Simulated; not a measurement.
Input of a run:

File input.yaml:

```yaml
crystal:
  lattice:
    - [-2.1, 2.1, 4.0]
    - [2.1, -2.1, 4.0]
    - [2.1, 2.1, -4.0]
  atoms:
    - { symbol: Mo, position: [0.742, 0.742, 0.0] }
    - { symbol: Mo, position: [0.492, 0.992, 0.5] }
    - { symbol: Mo, position: [0.008, 0.508, 0.5] }
    - { symbol: Mo, position: [0.258, 0.258, 0.0] }
    - { symbol: "N", position: [0.75, 0.25, 0.5] }
    - { symbol: "N", position: [0.0, 0.0, 0.0] }
hamiltonian:
  xc: r2scan
  pseudopotentials: { kind: paw }
  hubbard: { sites: [{ species: Mo, l: d, u_eff: 1.0 }] }
kpoints:
  mp_grid: { grid: [9, 9, 9] }
scf:
  occupations: { method: fermi_dirac, width: 0.05 }
  n_extra_bands: 15
output:
  forces: true
  stress: true
  eigenvalues: true
  dos: { projected: true, de: 0.05, nscf_kmesh: { grid: [14, 14, 14] } }
```

Potentials or basis: built-in PAW.

Run with:

```sh
$ dft run input.yaml --threads 2 --pin off --max-ram 5632MiB --backend cpu --events-out ev --progress --plain --runs-dir out
```

**Question.** Predict the density of states at the Fermi level.

**Answer.** 4.15 states/eV per cell.

**Question.** Predict the pressure.

**Answer.** 7.8 GPa.

**Question.** Estimate the largest force.

**Answer.** 0.597 eV/Å.

**Question.** What does it give for the band gap on the k mesh?

**Answer.** None (metal or under the smearing width).

Forces in eV/Å, atoms in the order of the input:
```
Mo   0.000  0.000 -0.597
Mo   0.000  0.000 -0.597
Mo   0.000  0.000  0.597
Mo   0.000  0.000  0.597
N    0.000  0.000  0.000
N    0.000  0.000  0.000
```

Caveat: U without spin polarisation on a metal has little footing; the PAW data sets come from PBE, with cores solved anew for the run's functional, which leaves a small shift of forces and pressure.

Timing: the run behind this (6 atoms in its input) took 55 s (wall time) on 2 threads of Arm Neoverse V1, with a peak memory of 1.3 GiB. The host was shared, and the program was a development build.
